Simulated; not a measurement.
A relaxation computed with an electronic-structure code, from input to last step.

```yaml
crystal:
  lattice:
    - [3.7471375333, 0.0, 0.0]
    - [0.0, 3.9474077866, 0.0]
    - [0.0, 0.0, 6.7063958321]
  atoms:
    - { symbol: Ta, position: [0.5, 0.0, 0.5] }
    - { symbol: Ta, position: [0.0, 0.0, 0.0] }
    - { symbol: O, position: [0.0, 0.0, 0.3200169046] }
    - { symbol: O, position: [0.0, 0.0, 0.6799830954] }
    - { symbol: O, position: [0.5, 0.5, 0.5] }
    - { symbol: O, position: [0.5, 0.0, 0.0] }
    - { symbol: O, position: [0.0, 0.5, 0.0] }
basis:
  ecutwfc: 420
kpoints:
  mp_grid: { grid: [10, 10, 6] }
hamiltonian:
  xc: pbe
scf:
  occupations: { method: gaussian, width: 0.02 }
output:
  forces: true
  stress: true
  eigenvalues: true
relax:
  adjacent_minimum: "off"
  f_tol: 0.01
  max_steps: 30
  cell: { stress_tol: 0.1, fix: [volume] }
```

```bash
dft run input.yaml --threads 2 --pin off --max-ram 5120MiB --backend cpu --events-out ev --progress --plain --runs-dir out
```

The calculation used DFT PBE, scalar-relativistic, plane waves, PAW.

The volume is held at 1.06 times that of the relaxed cell.

Of 5 frames 4 are shown, positions in Å and forces in eV/Å; the SCF threshold varies from step to step. Steps run on the plane waves of an earlier cell, with a Pulay correction in the pressure. The basis is chosen afresh for the last frame, the zero of the energies, and at times for earlier ones too; energy and pressure step there, also at an unchanged geometry.

```xyz
7
Lattice="3.7471 0.0000 0.0000 0.0000 3.9474 0.0000 0.0000 0.0000 6.7064" Properties=species:S:1:pos:R:3:forces:R:3 pbc="T T T" step=1 free_energy_over_end_meV_per_atom=1.40 pressure_GPa=-10.78
Ta    1.8736    0.0000    3.3532    0.0000    0.0000    0.0000
Ta    0.0000    0.0000    0.0000    0.0000    0.0000    0.0000
O     0.0000    0.0000    2.1462    0.0000    0.0000   -0.0142
O     0.0000    0.0000    4.5602    0.0000    0.0000    0.0142
O     1.8736    1.9737    3.3532    0.0000    0.0000    0.0000
O     1.8736    0.0000    0.0000    0.0000    0.0000    0.0000
O     0.0000    1.9737    0.0000    0.0000    0.0000    0.0000
7
Lattice="3.7275 0.0000 0.0000 0.0000 3.9333 0.0000 0.0000 0.0000 6.7660" Properties=species:S:1:pos:R:3:forces:R:3 pbc="T T T" step=2 free_energy_over_end_meV_per_atom=0.37 pressure_GPa=-9.71
Ta    1.8638    0.0000    3.3830    0.0000    0.0000    0.0000
Ta    0.0000    0.0000    0.0000    0.0000    0.0000    0.0000
O     0.0000    0.0000    2.1549    0.0000    0.0000    0.2305
O     0.0000    0.0000    4.6110    0.0000    0.0000   -0.2305
O     1.8638    1.9666    3.3830    0.0000    0.0000    0.0000
O     1.8638    0.0000    0.0000    0.0000    0.0000    0.0000
O     0.0000    1.9666    0.0000    0.0000    0.0000    0.0000
7
Lattice="3.7300 0.0000 0.0000 0.0000 3.9335 0.0000 0.0000 0.0000 6.7611" Properties=species:S:1:pos:R:3:forces:R:3 pbc="T T T" step=3 free_energy_over_end_meV_per_atom=0.07 pressure_GPa=-9.81
Ta    1.8650    0.0000    3.3805    0.0000    0.0000    0.0000
Ta    0.0000    0.0000    0.0000    0.0000    0.0000    0.0000
O     0.0000    0.0000    2.1610    0.0000    0.0000    0.0426
O     0.0000    0.0000    4.6000    0.0000    0.0000   -0.0426
O     1.8650    1.9667    3.3805    0.0000    0.0000    0.0000
O     1.8650    0.0000    0.0000    0.0000    0.0000    0.0000
O     0.0000    1.9667    0.0000    0.0000    0.0000    0.0000
7
Lattice="3.7289 0.0000 0.0000 0.0000 3.9334 0.0000 0.0000 0.0000 6.7631" Properties=species:S:1:pos:R:3:forces:R:3 pbc="T T T" step=5 free_energy_over_end_meV_per_atom=0.00 pressure_GPa=-9.77
Ta    1.8645    0.0000    3.3816    0.0000    0.0000    0.0000
Ta    0.0000    0.0000    0.0000    0.0000    0.0000    0.0000
O     0.0000    0.0000    2.1633    0.0000    0.0000    0.0012
O     0.0000    0.0000    4.5998    0.0000    0.0000   -0.0012
O     1.8645    1.9667    3.3816    0.0000    0.0000    0.0000
O     1.8645    0.0000    0.0000    0.0000    0.0000    0.0000
O     0.0000    1.9667    0.0000    0.0000    0.0000    0.0000
```

Time: 64 s on 2 threads of Arm Neoverse V2, on a shared host, peak memory 0.63 GiB.

Spin–orbit coupling is left out, which can shift energies with elements as heavy as these.